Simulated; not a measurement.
The cell is COD entry 1011078, as deposited and not checked against the literature; nothing was relaxed. It is an old determination, and later ones may differ.

Input and log of a run on HgI: DFT, LDA, all-electron LAPW, scalar-relativistic.

Command: `dft run input.yaml --threads 1 --pin off --max-ram 4096MiB --backend cpu --events-out ev --progress --plain --runs-dir out` The run took 6.7 min on 1 thread of Arm Neoverse V1 (shared host), peak memory 1.2 GiB.

```yaml
crystal:
  lattice:
    - [-2.46, 2.46, 5.805]
    - [2.46, -2.46, 5.805]
    - [2.46, 2.46, -5.805]
  atoms:
    - { symbol: Hg, position: [0.116, 0.116, 0.0] }
    - { symbol: Hg, position: [0.884, 0.884, 0.0] }
    - { symbol: I, position: [0.347, 0.347, 0.0] }
    - { symbol: I, position: [0.653, 0.653, 0.0] }
kpoints:
  mp_grid: { grid: [8, 8, 8] }
  band_path:
    path:
      - [0.0, 0.0, 0.0]
      - [0.0, 0.0, 0.5]
      - [0.25, 0.25, 0.25]
      - [0.0, 0.5, 0.0]
      - [0.0, 0.0, 0.0]
      - [0.5, 0.5, -0.5]
      - [0.2948958062, 0.7051041938, -0.2948958062]
      - [-0.2948958062, 0.2948958062, 0.2948958062]
      - [0.0, 0.0, 0.0]
    npoints: 14
scf:
  occupations: { method: fermi_dirac, width: 0.02 }
hamiltonian:
  xc: lda
  pseudopotentials: { kind: all_electron, lapw: { basis_error: 0.0005 } }
output:
  forces: true
  stress: true
  eigenvalues: true
  populations: true
  dos: { projected: true, de: 0.2, e_range: [-14, 8] }
```

The log:

```
Hg: projections on atomic orbitals take those of the free atom 1s2 2s2 2p6 3s2 3p6 3d10 4s2 4p6 4d10 4f14 5s2 5p6 5d10 6s2, of charge +0.00 (hamiltonian.pseudopotentials.projection_atoms)
I: projections on atomic orbitals take those of the free atom 1s2 2s2 2p6 3s2 3p6 3d10 4s2 4p6 4d10 5s2 5p5, of charge +0.00 (hamiltonian.pseudopotentials.projection_atoms)
LAPW: plane waves up to 9.059 Å⁻¹, error target 5.0e-4 eV per atom; small_component_spin mean_spin; I in spheres of 1.335 Å, 25 of its electrons in bands, Dirac shells []; Hg in spheres of 1.347 Å, 44 of its electrons in bands, Dirac shells []
Engine: dft
Pseudopotentials: kind: all_electron
Pseudopotential: Hg, LAPW, valence charge 44, Koelling and Harmon's equation, gaussian nucleus
Pseudopotential: I, LAPW, valence charge 25, Koelling and Harmon's equation, gaussian nucleus
Functional definition: SPW92
  exchange = slater_x
  correlation = pw_c
Crystal: 4 atoms, lattice volume = 140.518 Å³
Basis set: ecut = 312.64374160227715 eV, 1737 PW (Γ), FFT grids on a1+a3, a2+a3, a3, exchange–correlation at level 2
Bands: 83, of which v1, the nominal top of the filled ones, is band 69 counted from 1 (68 counted from 0)
Symmetry: 16 space group operations
Space group: I4/mmm (ITA 139), of the structure as read, at distance tolerance 5.2e-5 Å
k-points: 59 of 512
Non-local potential: Hg, projectors of the file, none
Non-local potential: I, projectors of the file, none
Initial density: superposition of atomic densities (chi_scale 0.1, normalization cell, long waves kept (reshape's long-wave potential 0.05 eV rms))
Initial wavefunctions: plane waves of lowest kinetic energy (no species holds an atomic orbital)
Functional: x = slater, c = lda
iter 1 solved again at ethr=6.32e-4 eV; its pass at ethr=1.00e-1 eV (dr2=8.73e-1 eV) is discarded
SCF iter   1: F=—  HF=-1454049.232240 eV  |F-HF|=—  |Δ(HF+E_count)|=         —  Δρ=1.61e-2  dr2=8.73e-1  ethr=6.32e-4  ⟨swp⟩=2.8  Hψ=30169  notcnv=0
preconditioner: auto → Resta (q_TF=auto, 2.720 Å⁻¹)  ε∞=3.5  [insulator: Δε(μ)=1.775 eV  Ē_g=12.261 eV  σ=0.020 eV  W_gap=1.00  n_scr=36 (ndim 8)  ℏωp=19.3 eV  f_vac=0.285  D(μ)=0.00/eV (n_scr^D=0)  ε∞_Penn≈3.5]
SCF iter   2: F=—  HF=-1454048.857634 eV  |F-HF|=—  |Δ(HF+E_count)|=   3.75e-1  Δρ=7.14e-3  dr2=1.39e-1  ethr=6.32e-4  ⟨swp⟩=2.9  Hψ=15086  notcnv=0
SCF iter   3: F=—  HF=-1454048.817907 eV  |F-HF|=—  |Δ(HF+E_count)|=   3.97e-2  Δρ=4.49e-3  dr2=5.93e-2  ethr=1.01e-4  ⟨swp⟩=2.0  Hψ=14923  notcnv=0
iter 4 solved again at ethr=2.21e-6 eV; its pass at ethr=4.29e-5 eV (dr2=3.05e-3 eV) is discarded
SCF iter   4: F=—  HF=-1454048.799785 eV  |F-HF|=—  |Δ(HF+E_count)|=         —  Δρ=1.24e-3  dr2=3.04e-3  ethr=2.21e-6  ⟨swp⟩=2.0  Hψ=24896  notcnv=0
the basis was enlarged: its passes take 571.4 KiB over the memory plan, 1 of 1 planned eigensolver slots
SCF iter   5: F=—  HF=-1454048.798518 eV  |F-HF|=—  |Δ(HF+E_count)|=   1.27e-3  Δρ=3.37e-4  dr2=2.14e-4  ethr=2.20e-6  ⟨swp⟩=2.0  Hψ=14097  notcnv=0
SCF iter   6: F=—  HF=-1454048.798497 eV  |F-HF|=—  |Δ(HF+E_count)|=   2.08e-5  Δρ=1.03e-4  dr2=2.90e-5  ethr=1.55e-7  ⟨swp⟩=2.0  Hψ=14097  notcnv=0
SCF iter   7: F=—  HF=-1454048.798503 eV  |F-HF|=—  |Δ(HF+E_count)|=   6.47e-6  Δρ=3.87e-5  dr2=5.16e-6  ethr=2.10e-8  ⟨swp⟩=2.0  Hψ=14097  notcnv=0
SCF iter   8: F=—  HF=-1454048.798499 eV  |F-HF|=—  |Δ(HF+E_count)|=   4.10e-6  Δρ=1.33e-5  dr2=4.94e-7  ethr=3.74e-9  ⟨swp⟩=2.0  Hψ=14097  notcnv=0
SCF iter   9: F=-1454048.798499 eV  HF=-1454048.798499 eV  |F-HF|=5.12e-9  |Δ(HF+E_count)|=   1.24e-7  Δρ=3.44e-6  dr2=2.23e-8  ethr=3.58e-10  ⟨swp⟩=2.7  Hψ=14160  notcnv=0
SCF 1 converged in 9 iterations: F = -1454048.798499 eV  dr2 = 2.23e-8
NSCF: frozen V_eff on 113 k-points
SCF converged after 9 iterations
Free energy (F): -1454048.798499 eV
Harris-Foulkes:  -1454048.798499 eV  (|F-HF|=5.12e-9)
Internal energy: -1454048.798499 eV  (E = F + TS)
E sigma→0 (E₀):  -1454048.798499 eV
Fermi energy:    9.584615 eV
--- Per-component energies (eV) ---
  E_band       = -12644.030498
  E_kinetic    = 1629898.971117
  E_xc         = -29246.154822
  E_electrostatic = -3054701.614795  (all electrons and nuclei)
  E_smearing   = -0.000000  (= −TS)
  E_closure    = 0.000000  (closes the sum)
  E_atoms      = -1454042.048719  (free atoms, spherical and without spin; not in F)
  Σ components = -1454048.798499   (vs F -1454048.798499, Δ=0.00e0)
  Basis errors (estimates in eV, not in F): energy 1.9e-4 per atom: plane waves 1.7e-4 (1.0e-4 summed), levels above the bands 5.0e-218, relativity 7.2e-9, radial functions 1.9e-5, core shells 6.4e-8; eigenvalues (radial functions only) 7.2e-7; not estimated: angular momenta, meshes, grids; target (lapw.basis_error) 5.0e-4; muffin-tin radii I 1.335 Å, Hg 1.347 Å
--- Forces (eV/Å), atoms counted from 1 ---
  atom   1  Hg    -0.00000000    -0.00000000    -0.90418861
  atom   2  Hg     0.00000000    -0.00000000     0.90418861
  atom   3  I     -0.00000000     0.00000000     0.29314567
  atom   4  I      0.00000000     0.00000000    -0.29314567
  max |Σ_I F_I| component: 2.78e-16 eV/Å
--- Stress (GPa, compression-positive) ---
       -1.345034      -0.000000      -0.000000
       -0.000000      -1.345034      -0.000000
       -0.000000      -0.000000      -1.735472
  P = ⅓ Tr σ = -1.4752 GPa (-14.752 kbar)
--- Band table (eV; the first three rows and the last of 59) ---
  k-point 0: bands = ["-334.8936", "-334.8936", "-334.8907", "-334.8907", "-334.8495", "-334.8495", "-334.8495", "-334.8495", "-334.8437", "-334.8437", "-164.9189", "-164.9189", "-112.1990", "-112.1989", "-112.0678", "-112.0678", "-112.0678", "-112.0678", "-105.0240", "-105.0202", "-83.0871", "-83.0871", "-83.0871", "-83.0871", "-83.0574", "-83.0574", "-83.0554", "-83.0554", "-83.0452", "-83.0452", "-83.0450", "-83.0450", "-83.0429", "-83.0424", "-53.4662", "-53.3762", "-53.2963", "-53.2963", "-53.2886", "-53.2886", "-35.2734", "-35.2698", "-35.2276", "-35.2276", "-35.2273", "-35.2273", "-35.1164", "-35.1158", "-35.1156", "-35.1154", "-3.5840", "-2.7276", "1.8349", "2.8122", "2.8122", "3.3123", "3.3305", "3.4470", "3.4643", "3.4643", "3.4978", "3.8079", "5.5137", "5.8241", "6.0247", "7.2873", "7.2873", "7.8692", "7.8692", "11.9395", "13.6826", "13.6826", "14.5329", "15.4429", "15.4906", "17.1411", "17.1411", "17.5266", "17.7265", "19.0223", "19.9111", "19.9111", "20.0353"]
  k-point 1: bands = ["-334.8936", "-334.8936", "-334.8907", "-334.8907", "-334.8495", "-334.8495", "-334.8495", "-334.8495", "-334.8437", "-334.8437", "-164.9189", "-164.9189", "-112.1990", "-112.1989", "-112.0678", "-112.0678", "-112.0678", "-112.0678", "-105.0240", "-105.0202", "-83.0871", "-83.0871", "-83.0871", "-83.0871", "-83.0574", "-83.0574", "-83.0554", "-83.0554", "-83.0452", "-83.0452", "-83.0450", "-83.0450", "-83.0429", "-83.0424", "-53.4661", "-53.3762", "-53.2963", "-53.2963", "-53.2886", "-53.2886", "-35.2734", "-35.2698", "-35.2277", "-35.2276", "-35.2273", "-35.2272", "-35.1164", "-35.1158", "-35.1155", "-35.1154", "-3.5297", "-2.7497", "1.8401", "2.7850", "2.8098", "3.2874", "3.3401", "3.4133", "3.4182", "3.4916", "3.5458", "3.7724", "5.2280", "5.6409", "6.0802", "7.1650", "7.7930", "7.8460", "8.3304", "11.9488", "12.6837", "13.3751", "14.8143", "15.5569", "15.8077", "16.2902", "17.4464", "17.5874", "18.1227", "18.7522", "19.6426", "19.7313", "20.0293"]
  k-point 2: bands = ["-334.8936", "-334.8936", "-334.8907", "-334.8907", "-334.8495", "-334.8495", "-334.8495", "-334.8495", "-334.8437", "-334.8437", "-164.9189", "-164.9189", "-112.1990", "-112.1989", "-112.0678", "-112.0678", "-112.0678", "-112.0678", "-105.0240", "-105.0202", "-83.0871", "-83.0871", "-83.0871", "-83.0871", "-83.0574", "-83.0574", "-83.0554", "-83.0554", "-83.0452", "-83.0452", "-83.0450", "-83.0450", "-83.0429", "-83.0424", "-53.4661", "-53.3762", "-53.2963", "-53.2963", "-53.2886", "-53.2886", "-35.2735", "-35.2697", "-35.2279", "-35.2276", "-35.2273", "-35.2270", "-35.1163", "-35.1159", "-35.1155", "-35.1154", "-3.4002", "-2.8106", "1.8488", "2.7252", "2.8046", "3.2670", "3.3668", "3.3841", "3.3899", "3.5193", "3.5954", "3.7253", "4.8832", "5.5789", "6.3427", "6.8868", "7.5899", "8.1256", "8.5789", "12.0201", "12.7151", "13.1308", "14.2546", "14.9813", "15.5381", "16.7178", "17.9021", "17.9702", "18.2846", "19.0526", "19.4679", "20.3507", "20.4994"]
  k-point 58: bands = ["-334.8936", "-334.8936", "-334.8907", "-334.8907", "-334.8495", "-334.8495", "-334.8495", "-334.8495", "-334.8437", "-334.8437", "-164.9189", "-164.9189", "-112.1990", "-112.1989", "-112.0678", "-112.0678", "-112.0678", "-112.0678", "-105.0240", "-105.0202", "-83.0871", "-83.0871", "-83.0871", "-83.0871", "-83.0574", "-83.0574", "-83.0554", "-83.0554", "-83.0452", "-83.0452", "-83.0450", "-83.0450", "-83.0429", "-83.0424", "-53.4661", "-53.3763", "-53.2963", "-53.2963", "-53.2886", "-53.2886", "-35.2736", "-35.2696", "-35.2281", "-35.2281", "-35.2268", "-35.2268", "-35.1164", "-35.1158", "-35.1156", "-35.1154", "-3.2714", "-3.0639", "1.8148", "2.7232", "2.7232", "3.2888", "3.3407", "3.3533", "3.4555", "3.4894", "3.6457", "3.6457", "4.7112", "6.4870", "6.7313", "6.7313", "7.9934", "8.3185", "8.3185", "11.2118", "13.2983", "14.0077", "15.3084", "15.3084", "15.9299", "15.9299", "16.6311", "16.6311", "17.2127", "17.6651", "17.9996", "18.2400", "18.6183"]
--- Löwdin populations: 4 sites ---
  site symbol       q [e]
     0     Hg     79.3510
     1     Hg     79.3510
     2      I     53.4601
     3      I     53.4601
  spilling = 0.001420 (of n_electrons = 266.000000)
```
